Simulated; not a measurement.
# How much do the gradients of Na2TiF6 depend on the method?

Cell: a Materials Project structure (computed, not necessarily an observed phase), atoms as given.

Space group P321 (No. 150); a = 9.1337, c = 5.0310 Å, γ = 120.00°.

| site | Wyckoff | site symmetry | x | y | z |
| --- | --- | --- | --- | --- | --- |
| Na1 | 3e | .2. | 0.6283 | 0.0000 | 0.0000 |
| Na3 | 3f | .2. | 0.2924 | 0.0000 | 0.5000 |
| Ti7 | 2d | 3.. | 0.6667 | 0.3333 | 0.5032 |
| Ti9 | 1a | 32. | 0.0000 | 0.0000 | 0.0000 |
| F10 | 6g | 1 | 0.4718 | 0.2483 | 0.2907 |
| F11 | 6g | 1 | 0.1945 | 0.1110 | 0.7872 |
| F12 | 6g | 1 | 0.4521 | 0.5917 | 0.2840 |

One atom of each set is listed.

First run. Method: Kohn–Sham DFT, PBE, plane waves and PAW, scalar-relativistic, 420 eV cutoff, Γ-centred 3×3×5 k-points, Fermi–Dirac smearing 0.02 eV.

| site | V_zz (10²¹ V/m²) | η |
| --- | --- | --- |
| Na1 | -0.21 | 0.34 |
| Na3 | 0.41 | 0.75 |
| Ti7 | 0.45 | 0.00 |
| Ti9 | 0.32 | 0.00 |
| F10 | 4.57 | 0.25 |
| F11 | 4.54 | 0.10 |
| F12 | 4.68 | 0.26 |

Second run. The same atoms and settings, except that the functional is r2SCAN and the cutoff is 500 eV.

Task: Given the first result, estimate the second.

Result: 

```json
{"site": "Na1", "V_zz": "-0.23", "η": "0.38", "change of V_zz": "-0.02"}
{"site": "Na3", "V_zz": "0.42", "η": "0.80", "change of V_zz": "+0.01"}
{"site": "Ti7", "V_zz": "0.45", "η": "0.00", "change of V_zz": "0.00"}
{"site": "Ti9", "V_zz": "0.31", "η": "0.00", "change of V_zz": "-0.01"}
{"site": "F10", "V_zz": "4.74", "η": "0.23", "change of V_zz": "+0.17"}
{"site": "F11", "V_zz": "4.71", "η": "0.10", "change of V_zz": "+0.17"}
{"site": "F12", "V_zz": "4.84", "η": "0.23", "change of V_zz": "+0.16"}
```

The largest change of V_zz is on F10, from 4.57 to 4.74. In per cent, |V_zz| changes by +3 to +4 on F (all sites that start above 0.5).

Time and hardware: of two timed runs behind this (inputs of 27 atoms), the shorter took 1.7 min of wall time and the longer 3 min, on one thread of Arm Neoverse V1. Launch command: `dft run input.yaml --threads 1 --pin off --max-ram 2560MiB --backend cpu --events-out ev --progress --plain --runs-dir out`. The hosts were shared, so the times are rough. The program was a development build.
